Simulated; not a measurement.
The system is TaS2.

```xyz
3
Lattice="3.3500 0.0000 0.0000 -1.6750 2.9012 0.0000 0.0000 0.0000 5.8600" Properties=species:S:1:pos:R:3 pbc="T T T"
Ta    0.0000    0.0000    0.0000
S     1.6750    0.9671    4.3950
S     0.0000    1.9341    1.4650
```

| Quantity | Value |
| --- | --- |
| Program | unnamed code |
| Task | relaxation of cell and atoms |
| Functional | BLYP |
| Potentials or basis | built-in PAW |
| Cutoff | 420 eV (not typed: the program's choice for these potentials) |
| k mesh | 9 × 9 × 5 |
| Occupations | fermi-dirac, width 0.05 eV |
| Spin | no spin polarisation |

At the start: volume 18.98 Å³/atom.

Problem. Where does the relaxation end?

Solution. It ends after 24 steps and the volume is 30.97 Å³/atom (+63.1 %); space group P-3m1 (No. 164, to 0.05 Å).

Step by step:
```csv
step,energy change (eV),largest force (eV/Å),volume (Å³)
1,0.0000,1.4772,56.95
2,-0.2902,0.3412,65.03
3,-0.3231,0.1900,67.95
4,-0.3367,0.0836,68.78
5,-0.3410,0.0370,70.28
6,-0.3432,0.0009,72.25
7,-0.3433,0.0004,72.56
8,-0.3433,0.0003,72.70
9,-0.3529,0.0020,72.70
10,-0.3568,0.0184,75.10
11,-0.3598,0.0163,77.96
12,-0.3605,0.0044,79.13
13,-0.3604,0.1275,82.03
14,-0.3615,0.0092,82.73
15,-0.3616,0.0063,83.18
16,-0.3615,0.0025,83.57
17,-0.3654,0.0016,83.57
18,-0.3668,0.0327,86.47
19,-0.3675,0.0478,89.44
20,-0.3677,0.0005,90.01
21,-0.3675,0.0298,93.06
22,-0.3677,0.0019,92.59
23,-0.3676,0.0000,92.91
24,-0.3696,0.0005,92.91
```

Final structure:
```cif
data_structure
_symmetry_space_group_name_H-M 'P 1'
_symmetry_Int_Tables_number 1
_cell_length_a 3.4700
_cell_length_b 3.4700
_cell_length_c 8.9102
_cell_angle_alpha 90.000
_cell_angle_beta 90.000
_cell_angle_gamma 120.000
_cell_volume 92.91
loop_
_atom_site_label
_atom_site_type_symbol
_atom_site_fract_x
_atom_site_fract_y
_atom_site_fract_z
_atom_site_occupancy
Ta1 Ta 0.00000 0.00000 0.00000 1
S1 S 0.66667 0.33333 0.82978 1
S2 S 0.33333 0.66667 0.17022 1
```

Caveat: the volume moved by over 15 %; the plane-wave basis is chosen anew once the cell has moved, so the energies of steps on either side of that aren't comparable; this functional lacks dispersion, which binds the layers, so the pressure and a relaxed spacing across them are unreliable, and here the layers came unbound; the volume moved by +63 % from the deposited cell, more than functionals usually miss; the PAW data sets come from PBE, with cores solved anew for the run's functional, which leaves a small shift of forces and pressure.

Time and hardware: the BLYP cell relaxation behind this (3 atoms in its input) needed 2.5 min on 2 threads of Intel Xeon at 2.5 GHz (Skylake/Cascade Lake), with a peak memory of 0.44 GiB. The command was `dft run input.yaml --threads 2 --pin off --max-ram 5120MiB --backend cpu --events-out ev --progress --plain --runs-dir out`. The host was shared with other jobs. The program was a development build.
